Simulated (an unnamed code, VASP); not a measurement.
## ScAl2: VASP beside the unnamed code

File INCAR:

```
SYSTEM = ScAl2
  ALGO = Fast
  EDIFF = 1E-7
  ENCUT = 520
  GGA = PE
  ISIF = 2
  ISMEAR = 0
  LASPH = .True.
  LCHARG = .False.
  LREAL = .False.
  LWAVE = .False.
  NBANDS = 26
  NELM = 60
  PREC = Accurate
  SIGMA = 0.1
```

The input KPOINTS:

```
k-points
0
Gamma
  4 4 4
  0 0 0
```

Contents of POSCAR:

```
ScAl2
1.0
    0.0000000000      3.7776527400      3.7776527400
    3.7776527400      0.0000000000      3.7776527400
    3.7776527400      3.7776527400      0.0000000000
Sc Al
2 4
Direct
    0.5000000000      0.5000000000      0.5000000000
    0.7500000000      0.7500000000      0.7500000000
    0.1250000000      0.1250000000      0.1250000000
    0.6250000000      0.1250000000      0.1250000000
    0.1250000000      0.6250000000      0.1250000000
    0.1250000000      0.1250000000      0.6250000000
```

Input for the unnamed code:

```yaml
crystal:
  lattice:
    - [0.0, 3.77765274, 3.77765274]
    - [3.77765274, 0.0, 3.77765274]
    - [3.77765274, 3.77765274, 0.0]
  atoms:
    - { symbol: Sc, position: [0.5, 0.5, 0.5] }
    - { symbol: Sc, position: [0.75, 0.75, 0.75] }
    - { symbol: Al, position: [0.125, 0.125, 0.125] }
    - { symbol: Al, position: [0.625, 0.125, 0.125] }
    - { symbol: Al, position: [0.125, 0.625, 0.125] }
    - { symbol: Al, position: [0.125, 0.125, 0.625] }
basis:
  ecutwfc: 420
kpoints:
  mp_grid: { grid: [4, 4, 4] }
hamiltonian:
  xc: pbe
scf:
  occupations: { method: gaussian, width: 0.1 }
  lower_state_search: "off"
output:
  forces: true
  stress: true
  eigenvalues: true
```

Alike in both runs: task single point; functional PBE; k mesh 4 × 4 × 4; occupations gaussian, width 0.1 eV; no spin polarisation.

|  | VASP | unnamed code |
| --- | --- | --- |
| version | VASP 6.6.1 | unnamed code |
| potentials or method | VASP PAW PBE potentials, release 64 (Sc_sv, Al) | scalar-relativistic, plane waves, PAW |
| plane-wave cutoff (eV) | 520 | 420 |
| valence electrons in the cell | 34 | 34 |

VASP gave:

- gap on the k mesh at the Fermi level (eV): none
- pressure (GPa): 1.3

Problem. What did the unnamed code give for the same quantities?

Solution. gap on the k mesh at the Fermi level (eV): none; pressure (GPa): 1.2.

A gap of «none» marks a metal or a gap that the smearing closes.

Caveats: the k mesh is coarse (spacing up to 0.36 Å⁻¹), so the values aren't converged.

Run times:

|  | VASP | unnamed code |
| --- | --- | --- |
| wall time | not given | 1.6 s |
| run on | 1 core | 1 thread |
| processor | AMD EPYC 9R45 (Zen 5) | Intel Xeon 6975P-C (Granite Rapids) |
| launch command | `mpirun -np 1 vasp_std > vasp.out` | `dft run input.yaml --threads 1 --pin off --max-ram 2048MiB --backend cpu --events-out ev --progress --plain --runs-dir out` |

Each run was timed once on a shared host, so it is rough. A run may also have computed things that aren't shown. The unnamed code was a development build.
